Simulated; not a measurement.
# Zn (Im-3m): notebook

The runs below take Zn through single point, equation of state, with LDA.

All numbers are computed with an electronic-structure code; they aren't measurements. Logs are shortened: lines on timing, memory, paths and dates and some standing lists are left out, and cuts for length are marked.

## Step 1: The structure

The structure is cubic, space group Im-3m (No. 229). The conventional cell has a = 3.138 Å, b = 3.138 Å, c = 3.138 Å, α = 90.00°, β = 90.00°, γ = 90.00°. Around Zn (site symmetry m-3m) lie 8 Zn at 2.72 Å.

This isn't the form of Zn at room conditions, which is hcp.

## Step 2: Single point, LDA, 14.52 Å³/atom (volume scaled by 0.94)

File input.yaml:

```yaml
crystal:
  lattice:
    - [-1.5370068493, 1.5370068493, 1.5370068493]
    - [1.5370068493, -1.5370068493, 1.5370068493]
    - [1.5370068493, 1.5370068493, -1.5370068493]
  atoms:
    - { symbol: Zn, position: [0.0, 0.0, 0.0] }
hamiltonian:
  xc: lda
  pseudopotentials: { kind: paw }
kpoints:
  mp_grid: { grid: [12, 12, 12] }
scf:
  occupations: { method: fermi_dirac, width: 0.05 }
output:
  forces: true
  stress: true
  eigenvalues: true
```

Potentials or basis: built-in PAW.

The run is started by

```sh
$ dft run input.yaml --threads 2 --pin off --max-ram 5632MiB --backend cpu --events-out ev --progress --plain --runs-dir out
```

The program printed:

```text
Warning: RAYON_NUM_THREADS=2 ignored (pool sized by the plan → 2); use --threads N
Engine: dft, x86_64-unknown-linux-gnu
Pseudopotentials: kind: paw
Pseudopotential: Zn, paw, valence charge 12, recommended cutoff 420 eV (normal), Zn.paw
Functional definition: SPW92
  exchange = slater_x
  correlation = pw_c
Crystal: 1 atoms, lattice volume = 14.524 Å³
Basis set: ecut = 420 eV, 321 PW (Γ)
Bands: 10, of which v1, the nominal top of the filled ones, is band 6 counted from 1 (5 counted from 0)
Symmetry: 48 space group operations
Space group: Im-3m (ITA 229), of the structure as read, at distance tolerance 2.4e-5 Å
k-points: 72 of 1728
Non-local potential: Zn, projectors of the file, l = 0: 2, l = 1: 2, l = 2: 3, l = 3: 1
PAW form: soft (Blöchl's): semilocal exchange-correlation on the pseudo side does not see the compensation charge
PAW frozen core: Zn, regenerated for the run's functional, and the local potential with it (the file was generated under x = pbe(κ = 0.804, μ = 0.2195149727645171), c = pbe(β = 0.06672455060314922))
PAW one-centre angular grid: Zn, 590 points (default); XC on 64 Gauss nodes
Initial density: superposition of atomic densities (neutral atoms: chi_scale 0, normalization atom), corrected by the library's trained network
Initial wavefunctions: pseudopotential atomic-orbital guess
Functional: x = slater, c = lda
SCF iter   1: F=—  HF=-3246.136105 eV  |F-HF|=—  |Δ(HF+E_count)|=         —  Δρ=4.61e-3  dr2=1.10e-3  ethr=1.77e-3  ⟨swp⟩=5.1  Hψ=4691  notcnv=0
preconditioner: auto → none  [metal: Δε(μ)=0.015 eV  Ē_g=17.722 eV  σ=0.050 eV  W_gap=0.08  n_scr=0 (ndim 8)  ℏωp=33.8 eV  f_vac=0.000  D(μ)=0.54/eV (n_scr^D=0)]
SCF iter   2: F=—  HF=-3246.136047 eV  |F-HF|=—  |Δ(HF+E_count)|=   5.73e-5  Δρ=1.54e-3  dr2=2.94e-4  ethr=9.18e-6  ⟨swp⟩=2.1  Hψ=1867  notcnv=0  defer=3
SCF iter   3: F=—  HF=-3246.136008 eV  |F-HF|=—  |Δ(HF+E_count)|=   3.95e-5  Δρ=1.43e-3  dr2=1.03e-4  ethr=2.45e-6  ⟨swp⟩=2.0  Hψ=1100  notcnv=0  defer=3
SCF iter   4: F=—  HF=-3246.135991 eV  |F-HF|=—  |Δ(HF+E_count)|=   1.67e-5  Δρ=6.19e-5  dr2=3.02e-7  ethr=8.57e-7  ⟨swp⟩=2.1  Hψ=1078  notcnv=0  defer=3
SCF iter   5: F=—  HF=-3246.135992 eV  |F-HF|=—  |Δ(HF+E_count)|=   4.63e-7  Δρ=3.15e-5  dr2=8.34e-8  ethr=2.52e-9  ⟨swp⟩=2.1  Hψ=1151  notcnv=0  defer=3
SCF iter   6: F=-3246.135992 eV  HF=-3246.135992 eV  |F-HF|=9.09e-12  |Δ(HF+E_count)|=   2.23e-8  Δρ=4.84e-7  dr2=1.71e-11  ethr=6.95e-10  ⟨swp⟩=2.8  Hψ=2867  notcnv=0
SCF 1 converged in 6 iterations: F = -3246.135992 eV  dr2 = 1.71e-11
SCF converged after 6 iterations
Free energy (F): -3246.135992 eV
Harris-Foulkes:  -3246.135992 eV  (|F-HF|=9.09e-12)
Internal energy: -3246.132053 eV  (E = F + TS)
E sigma→0 (E₀):  -3246.134023 eV
Entropy (-TS):   -0.003938 eV (-3.938 meV/atom)
Fermi energy:    11.428011 eV
--- Per-component energies (eV) ---
  E_band       = 50.907080
  E_kinetic    = 131.885081
  E_local      = -1505.284414  (includes V_loc(G=0)·N_el)
  E_nonlocal   = 613.487426
  E_hartree    = 629.154479
  E_xc         = -136.235669
  E_vxc        = -54.377177  (∫ρ·V_xc dr)
  E_paw        = -1753.289264  (= ΣΔE_a)
  E_vpaw       = -393.112248  (= ΣTr[D̂ρ^β])
  E_aug_tail   = -0.000350  (compensation charges beyond the density's cutoff)
  E_ewald      = -1227.406484
  E_core_change = 1.557141  (= ΣΔE_core)
  E_smearing   = -0.003938  (= −TS)
  E_closure    = 0.000000  (closes the sum)
  Σ components = -3246.135992   (vs F -3246.135992, Δ=0.00e0)
--- Forces (eV/Å), atoms counted from 1 ---
  atom   1  Zn     0.00000000     0.00000000     0.00000000
  max |Σ_I F_I| component: 1.84e-30 eV/Å
--- Stress (GPa, compression-positive) ---
       -4.961714      -0.000000      -0.000000
        0.000000      -4.961714       0.000000
        0.000000      -0.000000      -4.961714
  P = ⅓ Tr σ = -4.9617 GPa (-49.617 kbar)
--- Band table (eV; the first three rows and the last of 72) ---
  k-point 0: bands = ["0.5882", "3.4636", "3.4636", "3.4636", "4.0276", "4.0276", "31.1723", "31.1723", "31.1723", "32.4277"]
  k-point 1: bands = ["0.8162", "3.4406", "3.4688", "3.5207", "4.0063", "4.0290", "28.1839", "29.6510", "30.1095", "31.1661"]
  k-point 2: bands = ["1.4714", "3.3782", "3.4967", "3.6803", "3.9653", "4.0337", "23.8647", "27.5237", "28.2372", "29.7014"]
  k-point 71: bands = ["2.8448", "2.8448", "4.3101", "4.3101", "4.3101", "15.6523", "15.6523", "15.6523", "19.4076", "20.3277"]
```

Run time: 1.4 s. Hardware: 2 threads of Intel Xeon at 2.50GHz (Skylake/Cascade Lake), shared host; peak memory 0.29 GiB.

Results:

```yaml
Free_energy: -3246.1360 eV
Pressure: -5.0 GPa
Band_gap_on_the_k_mesh: none (metal or under the smearing width)
```

Caveat: the PAW data sets come from PBE, with cores solved anew for the run's functional, which leaves a small shift of forces and pressure.

## Step 3: Single point, LDA, 14.83 Å³/atom (volume scaled by 0.96)

input.yaml: that of step 2 with these lines changed.

```diff
@@ -2,5 +2,5 @@
   lattice:
-    - [-1.5370068493, 1.5370068493, 1.5370068493]
-    - [1.5370068493, -1.5370068493, 1.5370068493]
-    - [1.5370068493, 1.5370068493, -1.5370068493]
+    - [-1.5478311978, 1.5478311978, 1.5478311978]
+    - [1.5478311978, -1.5478311978, 1.5478311978]
+    - [1.5478311978, 1.5478311978, -1.5478311978]
   atoms:
```

Potentials or basis: built-in PAW.

The run is started by

```sh
$ dft run input.yaml --threads 2 --pin off --max-ram 5632MiB --backend cpu --events-out ev --progress --plain --runs-dir out
```

Wall time 1.3 s (2 threads of Intel Xeon at 2.50GHz (Skylake/Cascade Lake), shared host); peak memory 0.29 GiB.

The run converged. Its results:

```
Free energy            : -3246.1252 eV
Pressure               : -6.2 GPa
Band gap on the k mesh : none (metal or under the smearing width)
```

Caveat: the PAW data sets come from PBE, with cores solved anew for the run's functional, which leaves a small shift of forces and pressure.

## Step 4: Single point, LDA, 15.14 Å³/atom (volume scaled by 0.98)

input.yaml: that of step 3 with these lines changed.

```diff
@@ -2,5 +2,5 @@
   lattice:
-    - [-1.5478311978, 1.5478311978, 1.5478311978]
-    - [1.5478311978, -1.5478311978, 1.5478311978]
-    - [1.5478311978, 1.5478311978, -1.5478311978]
+    - [-1.558506233, 1.558506233, 1.558506233]
+    - [1.558506233, -1.558506233, 1.558506233]
+    - [1.558506233, 1.558506233, -1.558506233]
   atoms:
```

The run is started by

```sh
$ dft run input.yaml --threads 2 --pin off --max-ram 5632MiB --backend cpu --events-out ev --progress --plain --runs-dir out
```

Wall time 1.4 s (2 threads of Intel Xeon at 2.50GHz (Skylake/Cascade Lake), shared host); peak memory 0.29 GiB.

The run converged. Its results:

```yaml
Free_energy: -3246.1121 eV
Pressure: -7.3 GPa
Band_gap_on_the_k_mesh: none (metal or under the smearing width)
```

Caveat: the PAW data sets come from PBE, with cores solved anew for the run's functional, which leaves a small shift of forces and pressure.

## Step 5: Single point, LDA, 15.45 Å³/atom

input.yaml: that of step 4 with these lines changed.

```diff
@@ -2,5 +2,5 @@
   lattice:
-    - [-1.558506233, 1.558506233, 1.558506233]
-    - [1.558506233, -1.558506233, 1.558506233]
-    - [1.558506233, 1.558506233, -1.558506233]
+    - [-1.569037, 1.569037, 1.569037]
+    - [1.569037, -1.569037, 1.569037]
+    - [1.569037, 1.569037, -1.569037]
   atoms:
```

The run is started by

```sh
$ dft run input.yaml --threads 2 --pin off --max-ram 5632MiB --backend cpu --events-out ev --progress --plain --runs-dir out
```

Run time: 1.4 s. Hardware: 2 threads of Intel Xeon at 2.50GHz (Skylake/Cascade Lake), shared host; peak memory 0.29 GiB.

It converged, with:

| Item | Value |
| --- | --- |
| Free energy | -3246.0971 eV |
| Pressure | -8.3 GPa |
| Band gap on the k mesh | none (metal or under the smearing width) |

Caveat: the PAW data sets come from PBE, with cores solved anew for the run's functional, which leaves a small shift of forces and pressure.

## Step 6: Single point, LDA, 15.76 Å³/atom (volume scaled by 1.02)

File input.yaml:

```yaml
crystal:
  lattice:
    - [-1.5794282763, 1.5794282763, 1.5794282763]
    - [1.5794282763, -1.5794282763, 1.5794282763]
    - [1.5794282763, 1.5794282763, -1.5794282763]
  atoms:
    - { symbol: Zn, position: [0.0, 0.0, 0.0] }
hamiltonian:
  xc: lda
  pseudopotentials: { kind: paw }
kpoints:
  mp_grid: { grid: [12, 12, 12] }
scf:
  occupations: { method: fermi_dirac, width: 0.05 }
output:
  forces: true
  stress: true
  eigenvalues: true
  write_density: true
  write_potential: true
  elf: true
  volumetric_format: npy
```

Potentials or basis: built-in PAW.

The run is started by

```sh
$ dft run input.yaml --threads 2 --pin off --max-ram 5632MiB --backend cpu --events-out ev --progress --plain --runs-dir out
```

Run time: 1.8 s. Hardware: 2 threads of Intel Xeon at 2.50GHz (Skylake/Cascade Lake), shared host; peak memory 0.3 GiB.

The run converged. Its results:

* Free energy: -3246.0803 eV
* Pressure: -9.1 GPa
* Band gap on the k mesh: none (metal or under the smearing width)

Caveat: the PAW data sets come from PBE, with cores solved anew for the run's functional, which leaves a small shift of forces and pressure.

## Step 7: Single point, LDA, 16.07 Å³/atom (volume scaled by 1.04)

input.yaml: that of step 6 with these lines changed.

```diff
@@ -2,5 +2,5 @@
   lattice:
-    - [-1.5794282763, 1.5794282763, 1.5794282763]
-    - [1.5794282763, -1.5794282763, 1.5794282763]
-    - [1.5794282763, 1.5794282763, -1.5794282763]
+    - [-1.5896845915, 1.5896845915, 1.5896845915]
+    - [1.5896845915, -1.5896845915, 1.5896845915]
+    - [1.5896845915, 1.5896845915, -1.5896845915]
   atoms:
```

The run is started by

```sh
$ dft run input.yaml --threads 2 --pin off --max-ram 5632MiB --backend cpu --events-out ev --progress --plain --runs-dir out
```

It took 2.2 s on 2 threads of Intel Xeon at 2.50GHz (Skylake/Cascade Lake), shared host; peak memory 0.29 GiB.

Results (log left out):

```yaml
Free_energy: -3246.0621 eV
Pressure: -9.8 GPa
Band_gap_on_the_k_mesh: none (metal or under the smearing width)
```

Caveat: the PAW data sets come from PBE, with cores solved anew for the run's functional, which leaves a small shift of forces and pressure.

## Step 8: Single point, LDA, 16.38 Å³/atom (volume scaled by 1.06)

File input.yaml:

```yaml
crystal:
  lattice:
    - [-1.5998102441, 1.5998102441, 1.5998102441]
    - [1.5998102441, -1.5998102441, 1.5998102441]
    - [1.5998102441, 1.5998102441, -1.5998102441]
  atoms:
    - { symbol: Zn, position: [0.0, 0.0, 0.0] }
hamiltonian:
  xc: lda
  pseudopotentials: { kind: paw }
kpoints:
  mp_grid: { grid: [12, 12, 12] }
scf:
  occupations: { method: fermi_dirac, width: 0.05 }
output:
  forces: true
  stress: true
  eigenvalues: true
```

The run is started by

```sh
$ dft run input.yaml --threads 2 --pin off --max-ram 5632MiB --backend cpu --events-out ev --progress --plain --runs-dir out
```

Run time: 1.6 s. Hardware: 2 threads of Intel Xeon at 2.50GHz (Skylake/Cascade Lake), shared host; peak memory 0.29 GiB.

Results (log left out):

- Free energy: -3246.0426 eV
- Pressure: -10.4 GPa
- Band gap on the k mesh: none (metal or under the smearing width)

Caveat: the PAW data sets come from PBE, with cores solved anew for the run's functional, which leaves a small shift of forces and pressure.

## Step 9: Equation of state, LDA

Potentials or basis: built-in PAW.

No new run: the results of the series are fitted here.

What came out:

| Property | Result |
| --- | --- |
| Equilibrium volume | 13.64 Å³/atom (rough: see the caveat) |
| Bulk modulus | 93 GPa (rough) |

Energy against volume, from the lowest point:
```csv
volume (Å³/atom),energy (meV/atom)
14.524,0.00
14.833,10.80
15.142,23.86
15.451,38.92
15.760,55.69
16.069,73.92
16.378,93.35
```

Caveat: the minimum lies near or beyond the end of the volumes run.
